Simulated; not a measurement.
## Ni: checking an input

Ni is taken as a measured crystal structure (space group Fm-3m), 1 atom in the cell. The computed pressure is over 10 GPa in size, so the cell is far from the computed equilibrium volume. Source: COD entry 2102299, which need not be the ambient phase.

These are results of DFT, r2SCAN, PAW, plane waves, scalar-relativistic (development build ahead of 0.2.0), not measurements.

```yaml
crystal:
  lattice:
    - [0.0, 1.77045, 1.77045]
    - [1.77045, 0.0, 1.77045]
    - [1.77045, 1.77045, 0.0]
  atoms:
    - { symbol: Ni, position: [0.0, 0.0, 0.0], spin: 2.0 }
magnetization:
  spin_polarized: true
hamiltonian:
  xc: r2scan
  pseudopotentials: { kind: paw }
basis:
  ecutwfc: 500
kpoints:
  mp_grid: { grid: [14, 14, 14] }
scf:
  occupations: { method: fermi_dirac, width: 0.1 }
  lower_state_search: "off"
  n_extra_bands: 0
  max_iter: 100
output:
  forces: true
  stress: true
```

r2SCAN tends to overstate moments and magnetic energies in itinerant metals. With one magnetic atom in the cell its copies can only be parallel; orders in a larger cell may lie lower. Only one magnetic start was run, with no search, so the state need not be the lowest.

The run was started with:
```sh
dft run input.yaml --threads 2 --pin off --max-ram 5120MiB --backend cpu --events-out ev --progress --plain --runs-dir out
```

Machine: 2 threads of Arm Neoverse V1, on a shared host.

Q: Does the program run this input?

A: No, it refuses it: inconsistent input (scf.n_extra_bands): n_bands = 9 cannot host the net starting moment |Σ_I m_I| = 2.0000 μB: with N_el = 18 the majority spin channel must hold (N_el + |M|)/2 = 10.0000 electrons at no more than one per band — at least 10 bands (9 bands cap the reachable moment at 2·n_bands − N_el = 0.0000 μB) [...]

Q: What has to change?

A: The setting at fault is “0 bands beyond the filled ones”: with Fermi–Dirac smearing of 0.1 eV and the automatic number of bands the same cell converges in 15 iterations, spin-polarised, site moments Ni1 0.83 μB, total 0.76 μB per cell, no gap on the k-mesh. Changes that cure it: 12 bands beyond the filled ones (15 iterations).
